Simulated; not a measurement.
## Settings and field gradients in Li2GeF6

Cell: an entry of the Crystallography Open Database (COD), taken as it stands.

Space group P321 (No. 150); a = 8.4100, c = 4.6200 Å, γ = 120.00°.

```
site  Wyckoff  site symmetry       x       y       z
 Li1       3f            .2.  0.6700  0.6700  0.5000
 Li4       3e            .2.  0.3400  0.3400  0.0000
 Ge7       1a            32.  0.0000  0.0000  0.0000
 Ge8       2d            3..  0.3333  0.6667  0.5100
 F10       6g              1  0.1000  0.9000  0.7800
 F16       6g              1  0.2300  0.7700  0.2900
 F22       6g              1  0.4400  0.5700  0.7300
```

One atom of each set is listed.

Reference run. Computed with an electronic-structure code: DFT, PBE, plane waves and PAW, scalar-relativistic, 420 eV cutoff, Γ-centred 3×3×5 k-points, Fermi–Dirac smearing 0.02 eV.

It gives V_zz (10²¹ V/m²) F16 13.34 (η 0.31), Ge8 0.91 (η 0.00), among others. Each of these runs changes the input as listed (caps on SCF iterations aside):

A. crystal.symmetry: not typed → {detect: false}; hamiltonian.xc: pbe → revpbe; scf.occupations.method: fermi_dirac → methfessel_paxton; scf.occupations.width: 0.02 → 0.025
B. scf.occupations.method: fermi_dirac → methfessel_paxton; scf.occupations.width: 0.02 → 0.005

Problem. Which of these changes matter for the gradients?

Solution. 

```tsv
run	F16 V_zz (η)	Ge8 V_zz (η)	largest change of a gradient tensor, all atoms	note
A	13.40 (0.30)	0.93 (0.00)	0.07	converged; another functional
B	13.34 (0.31)	0.91 (0.00)	0.00	converged
```

Run A moves them most, on F16 (V_zz from 13.34 to 13.40).

In run A the shift comes from hamiltonian.xc: the other keys steer the path to self-consistency or leave the density as it is (the gap is far wider than the smearing).

On the reference run: The calculated pressure of 7 GPa (PBE) comes partly from the unrelaxed atoms: it is 2.6 GPa once they are relaxed in the same cell. The largest force is 1.3 eV/Å, so the atoms aren't at the calculated equilibrium and relaxing them would move these values. With these PAW files V_zz is typically within 2 to 3 % of all-electron values, but misses above 10 % occur on Li.

Run times: 4 timed runs behind this (inputs of 27 atoms) took 66 s to 5.2 min of wall time each, on one thread of Arm Neoverse V1. Launch command: `dft run input.yaml --threads 1 --pin off --max-ram 3072MiB --backend cpu --events-out ev --progress --plain --runs-dir out`. The hosts were shared with other jobs. The program was a development build.
